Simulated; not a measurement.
A crystal relaxed with r2SCAN+rVV10 in a PAW code has space group Cmc2_1 (No. 36) and a = 5.746 Å, b = 4.899 Å, c = 5.120 Å.

| atom | site | x | y | z |
| --- | --- | --- | --- | --- |
| Xx | 4a | 0.5000 | 0.4368 | 0.8234 |
| Cl | 4a | 0.5000 | 0.2515 | 0.0066 |

r2SCAN gives a direct gap of 6.44 eV at Γ. HSE06 gives a direct gap of 7.27 eV at Γ. PBE gives a direct gap of 5.79 eV at Γ. Meshes: r2SCAN 8×8×6, HSE06 6×6×4, PBE 8×8×6. r2SCAN's ε∞ is 2.2, 2.5 and 2.6 along x, y and z.

**Question.** Which element is Xx?
A. I
B. K
C. H
D. Li

**Answer.** C. Xx is H: a 4-atom cell of HCl started from a crystallographic database with hydrogen sites as listed. H has 1 Cl at 1.31 Å; Cl has 1 H at 1.31 Å.

The values are computed, spin-unpolarised, and not measurements.

The meshes of the hybrids are coarse, so their gaps aren't converged to the digits shown.

Time and hardware: 8 timed runs behind this (inputs of 4 atoms) needed 5.8 to 84 s of wall time each (median 46 s), on 2 threads of Arm Neoverse V1. The hosts were shared with other jobs. The program was a development build.
